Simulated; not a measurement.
LaS, DFT, LDA, all-electron LAPW, scalar-relativistic, run on 1 thread of Arm Neoverse V1 on a shared host.

The cell is COD entry 9008660, as deposited and not checked against the literature; nothing was relaxed. It is an old determination, and later ones may differ.

Command: `dft run input.yaml --threads 1 --pin off --max-ram 2048MiB --backend cpu --events-out ev --progress --plain --runs-dir out`

```yaml
crystal:
  lattice:
    - [0.0, 2.921, 2.921]
    - [2.921, 0.0, 2.921]
    - [2.921, 2.921, 0.0]
  atoms:
    - { symbol: La, position: [0.0, 0.0, 0.0] }
    - { symbol: S, position: [0.5, 0.5, 0.5] }
kpoints:
  mp_grid: { grid: [9, 9, 9] }
  band_path:
    path:
      - [0.0, 0.0, 0.0]
      - [0.5, 0.0, 0.5]
      - [0.625, 0.25, 0.625]
      - [0.375, 0.375, 0.75]
      - [0.0, 0.0, 0.0]
      - [0.5, 0.5, 0.5]
      - [0.5, 0.25, 0.75]
      - [0.5, 0.0, 0.5]
    npoints: 5
scf:
  occupations: { method: fermi_dirac, width: 0.03 }
hamiltonian:
  xc: lda
  pseudopotentials: { kind: all_electron, lapw: { basis_error: 0.0005 } }
output:
  forces: true
  stress: true
  eigenvalues: true
```

Question: How large is the problem that the program sets up?

Answer: 35 irreducible k-points, 283 plane waves at Γ, 26 bands.

Question: About how long does it take, and how much memory does it use?

Answer: 13 s of wall time for 7 SCF iterations, with a peak of 0.28 GiB. Times on shared machines scatter by tens of per cent.

Question: And the same cell and mesh by PAW (frozen-core files), asked for forces, stress, eigenvalues, efg, write_density, write_potential, elf and the same band path, on the same hardware?

Answer: 8.4 s, peak memory 0.38 GiB.
